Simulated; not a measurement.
**³⁵Cl NMR of the central transition in SrClF**

Cell: a COD entry whose atoms were relaxed with PBE, the cell held.

Space group P4/nmm:1 (No. 129); a = 4.1259, c = 6.9579 Å.

```
site  Wyckoff  site symmetry       x       y       z
  Sr       2c            4mm  0.5000  0.0000  0.2021
  Cl       2c            4mm  0.5000  0.0000  0.6429
   F       2a           -4m2  0.0000  0.0000  0.0000
```

One atom of each set is listed.

Level of theory: DFT, PBE, plane waves and PAW (field gradients read without the response of the frozen cores, which leaves them typically 4 to 6 % off), scalar-relativistic, 420 eV cutoff, Γ-centred 5×5×3 k-points, Fermi–Dirac smearing 0.02 eV.

³⁵Cl has I = 3/2 and Q = -81.12 mb (Pyykkö 2018); at 35.2 T its Larmor frequency is ν₀ = 147.0 MHz. Only the quadrupole interaction is simulated: positions count from each site's isotropic chemical shift, and J coupling is left out, as are shift anisotropy and dipolar coupling, which fast spinning averages.

Q: Simulate the second-order pattern (fast magic-angle spinning, Gaussian broadening 0.06 kHz) of site Cl (5 Sr at 3.07–3.11 Å).

A: The calculation gives C_Q = 2.93 MHz and η = 0.00, so ν_Q = 1.46 MHz and the centre of gravity lies at -9.93 ppm (-1.46 kHz).

| offset (kHz) | height |
| --- | --- |
| -3.775 | 0 |
| -3.626 | 4 |
| -3.477 | 7 |
| -3.328 | 6 |
| -3.179 | 7 |
| -3.030 | 7 |
| -2.881 | 7 |
| -2.732 | 7 |
| -2.583 | 8 |
| -2.434 | 8 |
| -2.285 | 87 |
| -2.136 | 74 |
| -1.987 | 55 |
| -1.839 | 49 |
| -1.690 | 46 |
| -1.541 | 45 |
| -1.392 | 44 |
| -1.243 | 47 |
| -1.094 | 49 |
| -0.945 | 55 |
| -0.796 | 66 |
| -0.647 | 100 |
| -0.498 | 94 |
| -0.349 | 0 |

An axis of threefold or higher order runs through Cl, so V_zz lies along it and η is zero.

Without spin–orbit coupling (the program notes it for Sr) the gradients can shift by some per cent, and by up to a factor of two, as the program warns.

Run time: the run behind this (6 atoms in its input) took 19 s of wall time on one thread of AMD EPYC (Zen 3), with a peak memory of 0.4 GiB. Command: `dft run input.yaml --threads 1 --pin off --max-ram 3072MiB --backend cpu --events-out ev --progress --plain --runs-dir out`. The host was shared with other jobs. The program was a development build.
